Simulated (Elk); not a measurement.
## Density of states of AgCl

```cif
data_structure
_symmetry_space_group_name_H-M 'P 1'
_symmetry_Int_Tables_number 1
_cell_length_a 3.9269
_cell_length_b 4.0030
_cell_length_c 5.5994
_cell_angle_alpha 90.000
_cell_angle_beta 95.628
_cell_angle_gamma 90.000
_cell_volume 87.60
loop_
_atom_site_label
_atom_site_type_symbol
_atom_site_fract_x
_atom_site_fract_y
_atom_site_fract_z
_atom_site_occupancy
Ag1 Ag 0.18402 0.25000 0.21808 1
Ag2 Ag 0.81598 0.75000 0.78192 1
Cl1 Cl 0.70766 0.75000 0.26256 1
Cl2 Cl 0.29234 0.25000 0.73744 1
```

The runs use the primitive cell with vectors (3.927, 0.000, 0.000), (0.000, 4.003, 0.000), (-0.549, 0.000, 5.572) Å, to which the k mesh refers.

Structure from Materials Project entry mp-570687 (possibly hypothetical), not relaxed further.

The calculation used DFT, PBE, all-electron APW+lo, Dirac cores, scalar-relativistic bands (Elk 11.2.3 with local patches).

Numerical set-up: a Γ-centred 6×6×5 k mesh, Fermi–Dirac smearing of 0.0136 eV, R·Kmax = 8 on the mean sphere radius, lmax = 10, no spin polarisation; local orbitals for empty d or f shells were added to the species files; no run of a second program bears this one out, and levels, gaps and moments can depend on Elk's basis and start.

States per eV and cell, averaged over 0.6 eV, from -5.1 to 6.9 eV, with energies (bin centres) from the valence-band top; empty bins are left out. The partial columns, the largest 3 alone, are parts inside the muffin-tin spheres by angular momentum, or the part between the spheres (interstitial), summed over atoms of an element.

```csv
E (eV),total,Ag d,Cl p,interstitial
-4.9,1.04,0.14,0.44,0.36
-4.3,5.67,1.07,2.45,1.76
-3.7,8.28,2.67,3.40,1.97
-3.1,5.17,1.81,2.10,1.12
-2.6,4.87,3.95,0.40,0.48
-2.0,14.55,12.79,0.65,0.95
-1.4,7.58,5.46,1.28,0.64
-0.8,5.43,3.10,1.65,0.54
-0.3,2.73,1.44,1.00,0.25
0.3,0.03,0.02,0.01,0.00
0.9,0.01,0.00,0.00,0.00
1.5,0.06,0.00,0.01,0.03
2.1,0.18,0.00,0.03,0.07
2.6,0.44,0.01,0.08,0.16
3.2,1.39,0.03,0.23,0.50
3.8,2.23,0.05,0.38,0.81
4.4,1.84,0.03,0.29,0.67
5.0,0.75,0.01,0.12,0.29
5.5,0.35,0.01,0.04,0.18
6.1,1.61,0.03,0.16,0.83
6.7,2.30,0.06,0.24,1.21
```

Task: Which of the resolved shells contributes most in the top eV of the valence band?

Result: Ag d, with 54 % of all states there; Cl p follows with 34 %.

Task: Where is the centre of the filled Ag d states between -15 eV and the top of the filled states?

Result: -2.08 eV from the valence-band top.

Run time: the Elk run behind this (4 atoms in its input) took 4 min of wall time on one thread of Arm Neoverse V1. The command was `OMP_NUM_THREADS=1 elk`. The host was shared, so the time is rough.
